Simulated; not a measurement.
**Ga$_{2}$AsP: a film clamped to a substrate**

Level of theory: DFT r2SCAN, scalar-relativistic, plane waves, PAW. Settings: plane waves to 500 eV, k-mesh 12×12×12 (Γ-centred), Gaussian smearing 0.05 eV. No spin polarisation. Energies are free energies at this smearing, counted from the undisturbed cell; pressure is positive in compression.

The undisturbed cell (relaxed at this level; it needn't be the usual structure):

```yaml
crystal:
  lattice:
    - [1.96483, 1.13439, 6.42050]
    - [-1.96483, 1.13439, 6.42050]
    - [0.00000, -2.26879, 6.42050]
  atoms:
    - { symbol: Ga, position: [0.99761, 0.99761, 0.99761] }
    - { symbol: Ga, position: [0.50248, 0.50248, 0.50248] }
    - { symbol: P, position: [0.62505, 0.62505, 0.62505] }
    - { symbol: As, position: [0.12486, 0.12486, 0.12486] }
```

The cell (4 atoms, V0 = 85.86 Å³) is strained by p along both x and y and by q along z, fractional coordinates fixed. τp = (1/V0) ∂E/∂p = (σxx + σyy)(1 + p)(1 + q) and τq = (1/V0) ∂E/∂q = σzz(1 + p)², with tension positive.

| p | q | ΔE (meV/atom) | τp (GPa) | τq (GPa) |
| --- | --- | --- | --- | --- |
| 0.000 | 0.000 | 0.00 | 0.00 | -0.01 |
| -0.015 | 0.000 | 6.84 | -6.98 | -0.72 |
| 0.015 | 0.000 | 6.22 | 6.04 | 0.63 |
| 0.000 | -0.015 | 3.10 | -0.69 | -3.15 |
| 0.000 | 0.015 | 2.78 | 0.66 | 2.71 |

**Question.** Get the second derivatives of the energy density.

**Answer.** Central differences give A = ∂τp/∂p = 434 GPa (C11 + C22 + 2 C12), C = ∂τq/∂q = 195 GPa (C33) and the cross term B = ∂τq/∂p = 45 GPa (C13 + C23); ∂τp/∂q = 45 GPa must equal B, and any difference shows higher-order terms. The ions are clamped.

**Question.** A film of this crystal grows with z along the normal on a substrate that imposes p. How does its thickness respond, and what does the misfit cost?

**Answer.** Count p and q from the stress-free cell. A free surface needs τq = 0, so q = −(B/C) p = -0.23 p. The energy density left is (A − B²/C) p²/2 = M p², with the biaxial modulus M = 212 GPa; a misfit of 1 % costs 2.84 meV/atom, against 2.91 meV/atom if the thickness were held.

At p = 0.030 the energies along q are 31.6 (q = -0.030), 24.3 (q = -0.015), 23.7 (q = 0.000), 38.9 (q = 0.030) meV/atom.

**Question.** Does the linear rule hold at this misfit?

**Answer.** A parabola through the lowest point and its neighbours has its minimum at q = -0.006, 23.3 meV/atom. With the stress left in the starting cell, τp0 and τq0, linear elasticity gives q = −(τq0 + Bp)/C = -0.007 and E = V0(τp0 p + τq0 q + Ap²/2 + Bpq + Cq²/2)/N = 25.6 meV/atom. The two agree within a tenth in energy.

Forces appear on the atoms along this scan, and letting them relax would lower the energy and soften the response.

Time and hardware: 20 of the runs behind this (r2SCAN single point; inputs of 4 atoms) took 11 s to 2.2 min of wall time each (median 13 s), on 1 to 2 threads of AMD EPYC 9R45 (Zen 5) or Intel Xeon at 2.5 GHz (Skylake/Cascade Lake). Launch command of the longest: `dft run input.yaml --threads 1 --pin off --max-ram 2560MiB --backend cpu --events-out ev --progress --plain --runs-dir out`. The hosts were shared, and the program was a development build.
